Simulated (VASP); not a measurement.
Here is a VASP 6.6.1 calculation.

INCAR

```
PREC = Accurate
ENCUT = 600
EDIFF = 1E-6
ISMEAR = -1
SIGMA = 0.05
LREAL = F
LASPH = T
NELM = 80
ALGO = Fast
ISIF = 3
LWAVE = F
LCHARG = F
IBRION = 2
NSW = 40
EDIFFG = -0.01
```

The input KPOINTS:

```
Automatic mesh
0
Gamma
  11 11 11
```

Contents of POSCAR:

```
TaP
1.0
   -1.6624996000      1.6624996000      5.7006965200
    1.6624996000     -1.6624996000      5.7006965200
    1.6624996000      1.6624996000     -5.7006965200
Ta P
2 2
Direct
    0.7495844200      0.7495844200      0.0000000000
    0.4995844200      0.9995844200      0.5000000000
    0.1664175700      0.1664175700      0.0000000000
    0.9164175700      0.4164175700      0.5000000000
```

Potentials or basis: VASP PAW LDA potentials, release 64 (Ta_pv, P).

Launch:

```sh
$ cat potpaw_LDA.64/Ta_pv/POTCAR potpaw_LDA.64/P/POTCAR > POTCAR
$ mpirun -np 1 vasp_std > vasp.out
```

Q: Predict the relaxed volume.

A: 15.22 Å³/atom.

Q: What does it give for the relaxed cell?

A: a = 6.073 Å, b = 6.073 Å, c = 6.073 Å, α = 148.52°, β = 148.52°, γ = 45.11°.

Q: What does it give for the band gap on the k mesh?

A: None (metal or under the smearing width).

Q: What does it give for the space group after relaxing (to 0.05 Å)?

A: I4_1md (No. 109).

Step by step:
| step | energy change (eV) | largest force (eV/Å) | pressure (GPa) | volume (Å³) |
| --- | --- | --- | --- | --- |
| 1 | 0.0000 | 0.0139 | -7.21 | 63.02 |
| 2 | 0.1805 | 0.0499 | 18.81 | 56.77 |
| 3 | -0.0487 | 0.0241 | -0.18 | 60.98 |
| 4 | -0.0487 | 0.0242 | -0.06 | 60.93 |
| 5 | -0.0487 | 0.0245 | 0.10 | 60.89 |
| 6 | -0.0498 | 0.0341 | 0.14 | 60.86 |
| 7 | -0.0498 | 0.0382 | 0.14 | 60.84 |
| 8 | -0.0498 | 0.0383 | 0.15 | 60.85 |
| 9 | -0.0499 | 0.0128 | -0.28 | 60.96 |
| 10 | -0.0499 | 0.0107 | -0.10 | 60.91 |
| 11 | -0.0499 | 0.0136 | 0.10 | 60.85 |
| 12 | -0.0499 | 0.0001 | 0.03 | 60.88 |

Spin-orbit coupling is left out, which matters for the levels of Ta.

The LDA cell relaxation behind this (4 atoms in its input) took 38 min of wall time on one MPI rank of Intel Xeon Platinum 8488C (Sapphire Rapids). The host was shared with other jobs.
